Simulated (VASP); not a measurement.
# SrO2 (I4/mmm) in VASP: equation of state

Aim: energy against volume of SrO2 in PBE, for its equilibrium volume and stiffness.

Program: VASP 6.6.1. These are calculated values, not measurements. Logs are shortened: lines on timing, memory, paths and dates and some standing lists are left out, and cuts for length are marked.

## 1. Starting point

The structure is tetragonal, space group I4/mmm (No. 139). Conventional cell: a = 3.550 Å, b = 3.550 Å, c = 6.550 Å, α = 90.00°, β = 90.00°, γ = 90.00°. Sr (site symmetry 4/mmm) has 10 O at 2.60 Å as nearest neighbours. Around O (site symmetry 4mm) lie 1 O at 1.35 Å.

## 2. Equation of state, PBE, 12.93 Å³/atom (volume scaled by 0.94)

The input, INCAR:

```
PREC = Accurate
ENCUT = 520
EDIFF = 1E-7
ISMEAR = -1
SIGMA = 0.05
LREAL = False
LASPH = True
NELM = 60
ALGO = Normal
ISIF = 2
LWAVE = False
LCHARG = False
GGA = PE
NBANDS = 18
```

The input, KPOINTS:

```
Automatic mesh
0
Gamma
  11 11 11
```

The input, POSCAR:

```
SrO2
1.0
   -1.7387653430      1.7387653430      3.2081445060
    1.7387653430     -1.7387653430      3.2081445060
    1.7387653430      1.7387653430     -3.2081445060
Sr O
1 2
Direct
    0.0000000000      0.0000000000      0.0000000000
    0.6030000000      0.6030000000      0.0000000000
    0.3970000000      0.3970000000      0.0000000000
```

Potentials or basis: VASP PAW PBE potentials, release 64 (Sr_sv, O).

On the command line:

```console
$ cat potpaw_PBE.64/Sr_sv/POTCAR potpaw_PBE.64/O/POTCAR > POTCAR
$ mpirun -np 1 vasp_std > vasp.out
```

OUTCAR:

```text
PREC = Accurate
   ENCUT = 520
   EDIFF = 1E-7
   ISMEAR = -1
   LREAL = False
   LASPH = True
   NELM = 60
   ISIF = 2
   GGA = PE

 ion  position               nearest neighbor table
   1  0.000  0.000  0.000-   2 2.55   2 2.55   2 2.55   3 2.55   2 2.55   3 2.55   3 2.55   3 2.55
                             2 2.55   3 2.55
   2  0.603  0.603  0.000-   3 1.32   1 2.55   1 2.55   1 2.55   1 2.55   1 2.55
   3  0.397  0.397  0.000-   2 1.32   1 2.55   1 2.55   1 2.55   1 2.55   1 2.55

  LATTYP: Found a body centered tetragonal cell.
 ALAT       =     3.4775306860
 C/A-ratio  =     1.8450704225

  Lattice vectors:

 A1 = (  -1.7387653430,   1.7387653430,   3.2081445060)
 A2 = (   1.7387653430,  -1.7387653430,   3.2081445060)
 A3 = (   1.7387653430,   1.7387653430,  -3.2081445060)

Analysis of symmetry for initial positions (statically):
=====================================================================
 Subroutine PRICEL returns:
 Original cell was already a primitive cell.

 Routine SETGRP: Setting up the symmetry group for a
 body centered tetragonal supercell.

 Subroutine GETGRP returns: Found 16 space group operations
 (whereof 16 operations were pure point group operations)
 out of a pool of 16 trial point group operations.

The static configuration has the point symmetry D_4h.

Analysis of symmetry for dynamics (positions and initial velocities):
=====================================================================
 Subroutine PRICEL returns:
 Original cell was already a primitive cell.

 Routine SETGRP: Setting up the symmetry group for a
 body centered tetragonal supercell.

 Subroutine GETGRP returns: Found 16 space group operations
 (whereof 16 operations were pure point group operations)
 out of a pool of 16 trial point group operations.

The dynamic configuration has the point symmetry D_4h.

 Subroutine INISYM returns: Found 16 space group operations
 (whereof 16 operations are pure point group operations),
 and found     1 'primitive' translations

----------------------------------------------------------------------------------------

                                     Primitive cell

  volume of cell :      38.7968

  direct lattice vectors                    reciprocal lattice vectors
    -1.738765343  1.738765343  3.208144506     0.000000000  0.287560367  0.155853329
     1.738765343 -1.738765343  3.208144506     0.287560367  0.000000000  0.155853329
[... 113 lines left out ...]
   EDIFF  = 0.1E-06   stopping-criterion for ELM
   LREAL  =      F    real-space projection
   EDIFFG = 0.1E-05   stopping-criterion for IOM
   NSW    =      0    number of steps for IOM
   IBRION =     -1    ionic relax: 0-MD 1-quasi-New 2-CG
   NFREE  =      0    steps in history (QN), initial steepest desc. (CG)
   ISIF   =      2    stress and relaxation
   ISYM   =      2    0-nonsym 1-usesym 2-fastsym
   POTIM  = 0.5000    time-step for ionic-motion
   TEBEG  =    0.0;   TEEND  =   0.0 temperature during run
   PSTRESS=    0.0 pullay stress
   NELECT =      22.0000    total number of electrons
   NUPDOWN=      -1.0000    fix difference up-down
   EMIN   =  10.00;   EMAX   =-10.00  energy-range for DOS
   EFERMI =   0.00;   METHOD = LEGACY
   ISMEAR =    -1;   SIGMA  =   0.05  broadening in eV -4-tet -1-fermi 0-gaus
   EFERMI_NEDOS =   21; number of points for ismear=-14 and -15
   IALGO  =     38    algorithm
   IMIX   =      4    mixing-type and parameters
     AMIX     =   0.40;   BMIX     =  1.00
     AMIX_MAG =   1.60;   BMIX_MAG =  1.00
  volume/ion in A,a.u.               =      12.93        87.27
  Fermi-wavevector in a.u.,A,eV,Ry     =   1.355035  2.560644 24.981918  1.836119
  Thomas-Fermi vector in A             =   2.482156
   LORBIT       =      0    0 simple, 1 ext, 2 COOP (PROOUT), +10 PAW based schemes
   GGA     = PE    functional components
   LHFCALC =     F    Hartree Fock is set to
   AEXX    =    0.0000 exact exchange contribution
   IVDW    =     0    specifies the selected vdW correction
   LEPSILON=     F    determine dielectric tensor
   LRPA    =     F    only Hartree local field effects (RPA)
 non-spin polarized calculation
  energy-cutoff  :      520.00
  volume of cell :       38.80
 maximum number of plane-waves:      1072
 NGX is ok and might be reduce to    30
   NGX = 15   NGY = 15   NGZ = 15

 number of electron      22.0000002 magnetization

 Free energy of the ion-electron system (eV)
  ---------------------------------------------------
  ext. energy  EPLUGINS =         0.00000000
  ---------------------------------------------------
  free energy    TOTEN  =       -16.58332812 eV

  energy without entropy =      -16.58332812  energy(sigma->0) =      -16.58332812

 E-fermi :   5.0066     XC(G=0): -10.5905

 val. band max:        3.9097258588   @ k =  -0.4545   0.4545   0.4545
 cond. band min:       6.0035471358   @ k =  -0.4545  -0.4545   0.4545
 fundamental gap:      2.0938212770
 Fermi energy:         5.0066057409

 k-point     1 :       0.0000    0.0000    0.0000
  band No.  band energies     occupation
      1     -30.1725      2.00000
      2     -20.1416      2.00000
      3     -11.9779      2.00000
      4     -11.9779      2.00000
      5     -11.9150      2.00000
      6     -10.2420      2.00000
[... 817 lines left out ...]
      5     -12.0891      2.00000
      6     -10.5900      2.00000
[... 10 lines left out ...]
     17      14.3643      0.00000
     18      14.9370      0.00000

 [... further k-points ...]

------------------------ aborting loop because EDIFF is reached ----------------------------------------

  FORCE on cell =-STRESS in cart. coord.  units (eV):
  Direction    XX          YY          ZZ          XY          YZ          ZX
  --------------------------------------------------------------------------------------
  -------------------------------------------------------------------------------------
  Total        2.4318772      2.4318772     10.1092392      0.0000000      0.0000000      0.0000000
  in kB      100.4283571    100.4283571    417.4776110      0.0000000      0.0000000      0.0000000
  external PRESSURE =     206.1114418 kB  Pullay stress =       0.0000000 kB

 VOLUME and BASIS-vectors are now :
 -----------------------------------------------------------------------------
  energy-cutoff  :      520.00
  volume of cell :       38.80
      direct lattice vectors                 reciprocal lattice vectors
    -1.738765343  1.738765343  3.208144506     0.000000000  0.287560367  0.155853329
     1.738765343 -1.738765343  3.208144506     0.287560367  0.000000000  0.155853329
     1.738765343  1.738765343 -3.208144506     0.287560367  0.287560367  0.000000000

 POSITION                                       TOTAL-FORCE (eV/Angst)
 -----------------------------------------------------------------------------------
      0.00000      0.00000      0.00000        -0.000000     -0.000000     -0.000000
      0.00000      0.00000      3.86902         0.000000      0.000000      6.729131
      0.00000      0.00000      2.54727        -0.000000     -0.000000     -6.729131
 -----------------------------------------------------------------------------------
    total drift:                                0.000000      0.000000     -0.000000

  FREE ENERGIE OF THE ION-ELECTRON SYSTEM (eV)
  ---------------------------------------------------
  free  energy   TOTEN  =       -16.5833281223 eV

  energy  without entropy=      -16.5833281222  energy(sigma->0) =      -16.58332812
```

Run time: 58 s. Hardware: 1 thread of Intel Xeon 6975P-C (Granite Rapids), shared host; peak memory 0.21 GiB.

Results:

```yaml
Free_energy: -16.5833 eV
Pressure: 20.6 GPa
Largest_force: 6.729 eV/Å
Band_gap_on_the_k_mesh: 2.09 eV, indirect (least direct gap 2.12 eV)
```

Caveat: an odd mesh through Γ misses points on the zone boundary, where band edges often lie; forces of over 1 eV/Å show positions far from the minimum, so gaps and moduli don't describe the material at rest.

## 3. Equation of state, PBE, 13.21 Å³/atom (volume scaled by 0.96)

The input, INCAR:

```
ALGO = Normal
EDIFF = 1E-7
ENCUT = 520
GGA = PE
ISIF = 2
ISMEAR = -1
LASPH = T
LCHARG = F
LREAL = F
LWAVE = F
NBANDS = 18
NELM = 80
PREC = Accurate
SIGMA = 0.05
```

The input, KPOINTS:

```
k-points
0
Gamma
  11 11 11
```

The input, POSCAR:

```
SrO2
1.0
   -1.7510105728      1.7510105728      3.2307378174
    1.7510105728     -1.7510105728      3.2307378174
    1.7510105728      1.7510105728     -3.2307378174
Sr O
1 2
Direct
    0.0000000000      0.0000000000      0.0000000000
    0.6030000000      0.6030000000      0.0000000000
    0.3970000000      0.3970000000      0.0000000000
```

Potentials or basis: VASP PAW PBE potentials, release 64 (Sr_sv, O).

On the command line:

```console
$ cat potpaw_PBE.64/Sr_sv/POTCAR potpaw_PBE.64/O/POTCAR > POTCAR
$ mpirun -np 1 vasp_std > vasp.out
```

Wall time 54 s (1 thread of Intel Xeon 6975P-C (Granite Rapids), shared host); peak memory 0.22 GiB.

Results (log left out):

```yaml
Free_energy: -16.6822 eV
Pressure: 17.3 GPa
Largest_force: 6.255 eV/Å
Band_gap_on_the_k_mesh: 2.15 eV, indirect (least direct gap 2.17 eV)
```

Caveat: an odd mesh through Γ misses points on the zone boundary, where band edges often lie; forces of over 1 eV/Å show positions far from the minimum, so gaps and moduli don't describe the material at rest.

## 4. Equation of state, PBE, 13.48 Å³/atom (volume scaled by 0.98)

The input, INCAR:

```
SYSTEM = SrO2
PREC = Accurate
ENCUT = 520
EDIFF = 1E-7
ISMEAR = -1
SIGMA = 0.05
LREAL = .FALSE.
LASPH = .TRUE.
NELM = 60
ALGO = Normal
ISIF = 2
LWAVE = .FALSE.
LCHARG = .FALSE.
GGA = PE
NBANDS = 18
```

The input, KPOINTS:

```
Automatic mesh
0
G
  11 11 11
  0 0 0
```

The input, POSCAR:

```
SrO2
1.0
   -1.7630868894      1.7630868894      3.2530194719
    1.7630868894     -1.7630868894      3.2530194719
    1.7630868894      1.7630868894     -3.2530194719
Sr O
1 2
Direct
    0.0000000000      0.0000000000      0.0000000000
    0.6030000000      0.6030000000      0.0000000000
    0.3970000000      0.3970000000      0.0000000000
```

On the command line:

```console
$ cat potpaw_PBE.64/Sr_sv/POTCAR potpaw_PBE.64/O/POTCAR > POTCAR
$ mpirun -np 1 vasp_std > vasp.out
```

Run time: 56 s. Hardware: 1 thread of Intel Xeon 6975P-C (Granite Rapids), shared host; peak memory 0.21 GiB.

Results (log left out):

```yaml
Free_energy: -16.7649 eV
Pressure: 14.3 GPa
Largest_force: 5.810 eV/Å
Band_gap_on_the_k_mesh: 2.20 eV, indirect (least direct gap 2.22 eV)
```

Caveat: an odd mesh through Γ misses points on the zone boundary, where band edges often lie; forces of over 1 eV/Å show positions far from the minimum, so gaps and moduli don't describe the material at rest.

## 5. Equation of state, PBE, 14.03 Å³/atom (volume scaled by 1.02)

The input, INCAR:

```
ALGO = Normal
EDIFF = 1E-7
ENCUT = 520
GGA = PE
ISIF = 2
ISMEAR = -1
LASPH = True
LCHARG = False
LREAL = False
LWAVE = False
NBANDS = 18
NELM = 60
PREC = Accurate
SIGMA = 0.05
```

The input, KPOINTS:

```
k-points
0
Gamma
  11 11 11
```

The input, POSCAR:

```
SrO2
1.0
   -1.7867553095      1.7867553095      3.2966893738
    1.7867553095     -1.7867553095      3.2966893738
    1.7867553095      1.7867553095     -3.2966893738
Sr O
1 2
Direct
    0.0000000000      0.0000000000      0.0000000000
    0.6030000000      0.6030000000      0.0000000000
    0.3970000000      0.3970000000      0.0000000000
```

On the command line:

```console
$ cat potpaw_PBE.64/Sr_sv/POTCAR potpaw_PBE.64/O/POTCAR > POTCAR
$ mpirun -np 1 vasp_std > vasp.out
```

Wall time 45 s (1 thread of Intel Xeon 6975P-C (Granite Rapids), shared host); peak memory 0.22 GiB.

Results (log left out):

```yaml
Free_energy: -16.8878 eV
Pressure: 9.2 GPa
Largest_force: 4.997 eV/Å
Band_gap_on_the_k_mesh: 2.29 eV, indirect (least direct gap 2.31 eV)
```

Caveat: an odd mesh through Γ misses points on the zone boundary, where band edges often lie; forces of over 1 eV/Å show positions far from the minimum, so gaps and moduli don't describe the material at rest.

## 6. Equation of state, PBE, 14.31 Å³/atom (volume scaled by 1.04)

The input, INCAR:

```
  PREC = Accurate
  ENCUT = 520
  EDIFF = 1E-7
  ISMEAR = -1
  SIGMA = 0.05
  LREAL = False
  LASPH = True
  NELM = 80
  ALGO = Normal
  ISIF = 2
  LWAVE = False
  LCHARG = False
  GGA = PE
  NBANDS = 18
```

The input, KPOINTS:

```
regular mesh
0
Gamma
  11 11 11
```

The input, POSCAR:

```
SrO2
1.0
   -1.7983579418      1.7983579418      3.3180970475
    1.7983579418     -1.7983579418      3.3180970475
    1.7983579418      1.7983579418     -3.3180970475
Sr O
1 2
Direct
    0.0000000000      0.0000000000      0.0000000000
    0.6030000000      0.6030000000      0.0000000000
    0.3970000000      0.3970000000      0.0000000000
```

Potentials or basis: VASP PAW PBE potentials, release 64 (Sr_sv, O).

On the command line:

```console
$ cat potpaw_PBE.64/Sr_sv/POTCAR potpaw_PBE.64/O/POTCAR > POTCAR
$ mpirun -np 1 vasp_std > vasp.out
```

It took 43 s on 1 thread of Intel Xeon 6975P-C (Granite Rapids), shared host; peak memory 0.21 GiB.

It converged, with:

| Quantity | Value |
| --- | --- |
| Free energy | -16.9307 eV |
| Pressure | 7.0 GPa |
| Largest force | 4.626 eV/Å |
| Band gap on the k mesh | 2.33 eV, indirect (least direct gap 2.35 eV) |

Caveat: an odd mesh through Γ misses points on the zone boundary, where band edges often lie; forces of over 1 eV/Å show positions far from the minimum, so gaps and moduli don't describe the material at rest.

## 7. Equation of state, PBE, 14.58 Å³/atom (volume scaled by 1.06)

The input, INCAR:

```
PREC = Accurate ; ENCUT = 520
EDIFF = 1E-7 ; ISMEAR = -1
SIGMA = 0.05 ; LREAL = F
LASPH = T ; NELM = 100
ALGO = Normal ; ISIF = 2
LWAVE = F ; LCHARG = F
GGA = PE ; NBANDS = 18
```

The input, KPOINTS:

```
Automatic mesh
0
Gamma
  11 11 11
```

The input, POSCAR:

```
SrO2
1.0
   -1.8098127598      1.8098127598      3.3392319934
    1.8098127598     -1.8098127598      3.3392319934
    1.8098127598      1.8098127598     -3.3392319934
Sr O
1 2
Direct
    0.0000000000      0.0000000000      0.0000000000
    0.6030000000      0.6030000000      0.0000000000
    0.3970000000      0.3970000000      0.0000000000
```

On the command line:

```console
$ cat potpaw_PBE.64/Sr_sv/POTCAR potpaw_PBE.64/O/POTCAR > POTCAR
$ mpirun -np 1 vasp_std > vasp.out
```

Run time: 66 s. Hardware: 1 thread of Intel Xeon 6975P-C (Granite Rapids), shared host; peak memory 0.22 GiB.

It converged, with:

```yaml
Free_energy: -16.9627 eV
Pressure: 5.0 GPa
Largest_force: 4.276 eV/Å
Band_gap_on_the_k_mesh: 2.37 eV, indirect (least direct gap 2.39 eV)
```

Caveat: an odd mesh through Γ misses points on the zone boundary, where band edges often lie; forces of over 1 eV/Å show positions far from the minimum, so gaps and moduli don't describe the material at rest.

## 8. Equation of state, PBE

Potentials or basis: VASP PAW PBE potentials, release 64 (Sr_sv, O).

This step only gathers the single runs of the series.

Results:

| Property | Result |
| --- | --- |
| Equilibrium volume | 15.46 Å³/atom (rough: see the caveat) |
| Bulk modulus at fixed shape and positions | 79 GPa (rough) |

Energy against volume, from the lowest point:
```tsv
volume (Å³/atom)	energy (meV/atom)
12.932	126.44
13.207	93.49
13.483	65.93
13.758	43.24
14.033	24.96
14.308	10.66
14.583	0.00
```

Caveat: the minimum lies near or beyond the end of the volumes run; the cell was scaled at fixed shape and fractional positions, which overstates the stiffness of a crystal with free parameters, most of all of layers and chains.
